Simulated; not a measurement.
**TiSe2 under changes of volume**

One of the cells (21.671 Å³/atom); the others are scaled copies at fixed shape and fractional positions:

```
Se Ti
1.0
     3.53600    0.00000    0.00000
    -1.76800    3.06227    0.00000
     0.00000    0.00000    6.00400
Se Ti
2 1
Direct
  0.66667 0.33333 0.74480
  0.33333 0.66667 0.25520
  0.00000 0.00000 0.00000
```

```yaml
Program: an electronic-structure code
Functional: RPBE
Dispersion: D4
Potentials_or_basis: built-in PAW
Cutoff: "420 eV (not typed: the program's choice for these potentials)"
k_mesh: 9 × 9 × 5
Occupations: fermi-dirac, width 0.05 eV
Spin: no spin polarisation
```

| volume (Å³/atom) | energy over the lowest point (meV/atom) | pressure (GPa) | largest force (eV/Å) |
| --- | --- | --- | --- |
| 20.371 | 10.51 | 4.0 | 0.815 |
| 20.804 | ? | ? | ? |
| 21.237 | 0.00 | 0.1 | 0.346 |
| 21.671 | 2.19 | -1.6 | 0.135 |
| 22.104 | 8.66 | -3.1 | 0.061 |
| 22.538 | 19.00 | -4.5 | 0.244 |
| 22.971 | 32.79 | -5.7 | 0.414 |

What does the run at 20.804 Å³/atom give?

Energy over the lowest point 2.60 meV/atom; pressure 1.9 GPa; largest force 0.572 eV/Å.

Worked out: A Birch-Murnaghan fit of order 3 (a polynomial in V^(-2/3)) to the other rows has its minimum at 21.25 Å³/atom with B0 = V·E''(V) = 86 GPa and B' = 4.3 at fixed shape and positions, which overstates the stiffness. It gives 2.60 meV/atom at 20.804 Å³/atom, against the run's 2.60, and -dE/dV = 1.9 GPa, against 1.9.

Energies are extrapolated to zero smearing.

Caveats: the PAW data sets come from PBE, with cores solved anew for the run's functional, which leaves a small shift of forces and pressure.

Cost: 7 timed runs behind this (RPBE+D4 single point; inputs of 3 atoms) took 4.1 to 5.8 s of wall time each (median 5.2 s), on 2 threads of Intel Xeon at 2.5 GHz (Skylake/Cascade Lake). Launch command: `dft run input.yaml --threads 2 --pin off --max-ram 5120MiB --backend cpu --events-out ev --progress --plain --runs-dir out`. The hosts were shared, and the program was a development build.
